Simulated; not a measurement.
**Cs$_{2}$NaYBr$_{6}$: reading a single point**

```xyz
10
Lattice="0.0000 5.7334 5.7334 5.7334 0.0000 5.7334 5.7334 5.7334 0.0000" Properties=species:S:1:pos:R:3 pbc="T T T"
Na    5.7334    5.7334    5.7334
Br    2.8048    5.7334    5.7334
Br    5.7334    2.8048    5.7334
Br    8.6620    5.7334    5.7334
Br    5.7334    8.6620    5.7334
Br    5.7334    5.7334    2.8048
Br    5.7334    5.7334    8.6620
Y     0.0000    0.0000    0.0000
Cs    2.8667    2.8667    2.8667
Cs    8.6001    8.6001    8.6001
```

Single point with PBE, no spin polarisation. Cutoff 420 eV, PAW datasets, 4×4×4 Γ-centred k mesh, fermi-dirac filling (width 0.1 eV).

- Electronic structure: The gap is 4.20 eV, direct at the points sampled.
- Charges: Bader charges in e: Cs +0.87, Na +0.86, Y +2.02, Br -0.77. In the mean Y gives up most and Br takes most.
- Band edges: Within 0.7 eV of the edges, the states project mainly on Br p (98 %) below the gap and on Y d (80 %) above it.
- Contacts: Br–Y at 2.80 Å: least valence density 0.28 e/Å³ and ELF 0.22 there. Na–Br at 2.93 Å: least valence density 0.07 e/Å³ and ELF 0.02 there, a closed-shell (ionic or weak) contact. Cs–Br at 4.05 Å: least valence density 0.03 e/Å³ and ELF 0.02 there, so no covalent bond. Both are smooth PAW fields, read partly inside the augmentation spheres.

Origin: a database entry at a rescaled volume.

Cost: the run behind this (10 atoms in its input) took 90 s of wall time on one thread (processor not recorded). The program was a development build.
